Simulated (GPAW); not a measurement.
Input of a GPAW 26.7.0 run:

The input run.py:

```python
from ase.dft.bandgap import bandgap
from ase.io import read, write
from ase.units import GPa
from gpaw import GPAW, PW

atoms = read('POSCAR')

calc = GPAW(mode=PW(600),
            xc='PBE',
            kpts={'size': (6, 6, 3), 'gamma': True},
            occupations={'name': 'fermi-dirac', 'width': 0.05},
            setups={'Ta': ':d,4.0'},
            nbands=25,
            convergence={'density': 1e-05, 'energy': 1e-05},
            maxiter=150,
            txt='gpaw.txt')
atoms.calc = calc
energy = atoms.get_potential_energy()
forces = atoms.get_forces()
stress = atoms.get_stress()
calc.write('gs.gpw')
write('result.traj', atoms)
print(f'Energy: {energy:.6f} eV')
print('Forces (eV/A):')
print(forces.round(4))
print('Stress (GPa):', (stress / GPa).round(3))
print('Fermi level:', round(calc.get_fermi_level(), 4), 'eV')
print(f'Gap: {bandgap(calc)[0]:.4f} eV, direct: {bandgap(calc, direct=True)[0]:.4f} eV')

path = atoms.cell.bandpath('GMKGALHA,LM,KH', npoints=100, eps=1e-4)
bs_calc = calc.fixed_density(kpts=path, symmetry='off', nbands=41,
                             convergence={'bands': 'CBM+6.0', 'eigenstates': 1e-6}, txt='bands.txt')
bs = bs_calc.band_structure()
bs.write('bs.json')
print(f'Gap on the path: {bandgap(bs_calc)[0]:.4f} eV')
```

Contents of POSCAR:

```
TaSe2
1.0
    3.5098476785      0.0000000000      0.0000000000
   -1.7549238393      3.0396172530      0.0000000000
    0.0000000000      0.0000000000      6.5995988500
Ta Se
1 2
Direct
    0.0000000000      0.0000000000      0.0000000000
    0.3333333333      0.6666666667      0.2466072700
    0.6666666667      0.3333333333      0.7533927300
```

Potentials or basis: GPAW PAW data sets (gpaw-data 1.2.1), pw.

Run with:

```bash
$ OMP_NUM_THREADS=1 python run.py
```

(1) What does it give for the largest force?

(2) Estimate the band gap along the path.

Answers

(1) 0.456 eV/Å.

(2) none (metal or under the smearing width).

Caveat: spin-orbit coupling is left out, which moves the levels of the heavy elements; this functional lacks dispersion, which binds the layers, so the pressure and a relaxed spacing across them are unreliable; U without spin polarisation on a metal has little footing.

The PBE+U band structure behind this (3 atoms in its input) took 55 s (wall time) on one thread of AMD EPYC 7B13 (Zen 3). The host was shared with other jobs, which can slow a run.
